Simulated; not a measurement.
**An input for Ni**

Ni is taken as a measured crystal structure (space group Fm-3m), 1 atom in the cell. Source: COD entry 4320489; the sample's temperature and pressure aren't taken into account, and it need not be the stable phase.

These are results of an electronic-structure code, DFT, PBE, PAW, plane waves, scalar-relativistic, not measurements.

```yaml
crystal:
  lattice:
    - [0.0, 1.76353, 1.76353]
    - [1.76353, 0.0, 1.76353]
    - [1.76353, 1.76353, 0.0]
  atoms:
    - { symbol: Ni, position: [0.0, 0.0, 0.0], spin: 2.0 }
magnetization:
  spin_polarized: true
hamiltonian:
  xc: pbe
  pseudopotentials: { kind: paw }
basis:
  ecutwfc: 420
kpoints:
  mp_grid: { grid: [13, 13, 13] }
scf:
  occupations: { method: gaussian, width: 0.1 }
  lower_state_search: "off"
  algorithm: density_mixing
  max_iter: 60
  mixing: { algorithm: anderson, ndim: 8, beta: 3.0 }
output:
  forces: true
  stress: true
```

A small moment in a metal is sensitive to the mesh and the smearing. With one magnetic atom in the cell its copies can only be parallel; orders in a larger cell may lie lower. Only one magnetic start was run, with no search, so the state need not be the lowest.

Launched as:
```sh
dft run input.yaml --threads 2 --pin off --max-ram 5120MiB --backend cpu --events-out ev --progress --plain --runs-dir out
```

Machine: 2 threads of Arm Neoverse N1, with other jobs on the host.

Does the program run this input?

No, it refuses it: invalid value for `scf.mixing.beta`: must be finite and in (0, 1]; got 3

What has to change?

The setting at fault is “Anderson, β 3.0, history 8”: with the default settings (MSR1 mixing, preconditioner none) the same cell converges in 10 iterations, spin-polarised, site moments Ni1 0.67 μB, total 0.63 μB per cell, no gap on the k-mesh. Changes that cure it: β lowered to 0.75 (13 iterations).
